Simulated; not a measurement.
**MnRh: changes ranked by their effect on the pressure**

```
CELL_PARAMETERS angstrom
2.77893 0.00000 0.00000
0.00000 2.77893 0.00000
0.00000 0.00000 3.56000
ATOMIC_POSITIONS crystal
Mn 0.00000 0.00000 0.00000
Rh 0.50000 0.50000 0.50000
```

Atom numbers follow the list: Mn1, Rh2.

The geometry is COD entry 1538826, unchecked; take it as a test cell.

The magnetic state is the one reached from the start moments; no search over orders was made, so it needn't be the ground state.

The calculation used DFT, PBE, all-electron LAPW, scalar-relativistic.

Settings: a Γ-centred 12×12×9 k mesh, Fermi–Dirac smearing of 0.05 eV, basis error target 0.5 meV/atom, spin-polarised from start moments Mn1 4 μB.

In this reference run the pressure is 0.7 GPa (positive in compression). Each change below is made alone, on the same k mesh, with fractional coordinates held unless an atom is moved; x, y and z are the Cartesian axes.

Problem. Order the changes by the shift of the pressure, most negative first.
A. functional lda
B. volume scaled by 1.02
C. functional pbesol
D. functional r2scan
E. no spin polarisation
F. no relativity

Solution. E (-20.9 GPa), A (-17.2 GPa), C (-8.9 GPa), B (-3.0 GPa), D (+2.5 GPa), F (+7.6 GPa).

Run times: 7 timed runs behind this (inputs of 2 atoms) needed 26 s to 2.1 min of wall time each (median 72 s), on one thread (processor not recorded). The program was a development build.
